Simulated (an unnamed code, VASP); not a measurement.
# GaP: VASP beside the unnamed code

```
Ga P
1.0
     3.84172    0.00000    0.00000
    -1.92086    3.32703    0.00000
     0.00000    0.00000    6.33293
Ga P
2 2
Direct
  0.33333 0.66667 0.00005
  0.66667 0.33333 0.50005
  0.33333 0.66667 0.37395
  0.66667 0.33333 0.87395
```

Measurements of this composition are mostly on another form, of space group No. 216.

Alike in both runs: task band structure; functional revPBE; k mesh 8 × 8 × 4; occupations fermi-dirac, width 0.05 eV; no spin polarisation.

|  | VASP | unnamed code |
| --- | --- | --- |
| version | VASP 6.6.1 | unnamed code |
| potentials or method | VASP PAW PBE potentials, release 64 (Ga_d, P) | unnamed-code PAW |
| plane-wave cutoff (eV) | 520 | 420 |
| valence electrons in the cell | 36 | 36 |

```tsv
	VASP	unnamed code	unnamed code less VASP
gap on the k mesh at the Fermi level (eV)	1.43	1.44	+0.003
least direct gap on the mesh (eV)	1.43	1.44	+0.003
gap along the band path (eV)	1.43	1.44	+0.003
pressure (GPa)	3.9	4.0	+0.14
largest component of the traceless stress (GPa)	0.04	0.05	+0.008
```

With one functional, cell and mesh, what is left measures potentials, basis and numerics.

Caveats: the PAW data sets were made with another functional, which shifts forces and pressure a little (VASP); the PAW data sets come from PBE, with cores solved anew for the run's functional, which leaves a small shift of forces and pressure (unnamed code). Expect the measured gap to be larger: semilocal functionals such as revPBE lack the derivative discontinuity.

Run times:

- unnamed code: 11 s of wall time on 2 threads of an Arm Neoverse V1, started by `dft run input.yaml --threads 2 --pin off --max-ram 5120MiB --backend cpu --events-out ev --progress --plain --runs-dir out`.

Each time is that of a single run on a host shared with other jobs, which can slow it. A time includes anything else that the run computed. The unnamed code was a development build. These times show the scale of the cost.
